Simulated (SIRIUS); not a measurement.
YbS: single point with LDA

Crystal: YbS.

```
Yb S
1.0
     0.00000    2.83850    2.83850
     2.83850    0.00000    2.83850
     2.83850    2.83850    0.00000
Yb S
1 1
Direct
  0.50000 0.50000 0.50000
  0.00000 0.00000 0.00000
```

```
Program             : SIRIUS 7.12.0
Task                : single point
Functional          : LDA
Potentials or basis : SSSP 1.3.0 PBE efficiency
Cutoff              : 828 eV
Density cutoff      : 6645 eV
k mesh              : 4 × 4 × 4
Occupations         : fermi-dirac, width 0.05 eV
Spin                : collinear spin, ferromagnetic start
Starting moments    : [1.0, 0.0] μB
```

```yaml
Pressure: -9.2 GPa
Band_gap_on_the_k_mesh: none (metal or under the smearing width)
```

Levels at points of the mesh, in eV from the Fermi level:
Spin up:
| k point | band 13 | band 14 | band 15 | band 16 | band 17 | band 18 |
| --- | --- | --- | --- | --- | --- | --- |
| (0.00, 0.00, 0.00) | -0.02 | -0.02 | -0.02 | 0.80 | 1.45 | 1.45 |
| (0.50, 0.00, 0.00) | -0.32 | -0.29 | -0.27 | 2.86 | 4.03 | 4.51 |
| (0.50, 0.50, 0.00) | -0.32 | -0.30 | -0.15 | -0.15 | 2.44 | 3.68 |
Spin down:
| k point | band 12 | band 13 | band 14 | band 15 | band 16 | band 17 | band 18 | band 19 |
| --- | --- | --- | --- | --- | --- | --- | --- | --- |
| (0.00, 0.00, 0.00) | -0.27 | -0.02 | -0.02 | -0.02 | 0.80 | 1.45 | 1.45 | 1.45 |
| (0.50, 0.00, 0.00) | -0.32 | -0.32 | -0.29 | -0.27 | 2.86 | 4.03 | 4.51 | 4.51 |
| (0.50, 0.50, 0.00) | -0.32 | -0.32 | -0.30 | -0.15 | -0.15 | 2.44 | 3.68 | 5.49 |

It took 2.4 min on 4 threads of Intel(R) Xeon(R) Platinum 8375C CPU @ 2.90GHz (Ice Lake), with other jobs on the host, peak memory 0.91 GiB.

Caveat: the k mesh is coarse (spacing up to 0.48 Å⁻¹), so the values aren't converged; the starting moments collapsed, and a magnetic state may lie lower; the potentials were made for another functional, which shifts forces and pressure; spin-orbit coupling is left out, which moves the levels of the heavy elements; without U or exact exchange the f levels are misplaced, which can close gaps and shift moments and volumes. With open d or f shells a metallic result of LDA can be an artefact of self-interaction; +U or a hybrid may open a gap.
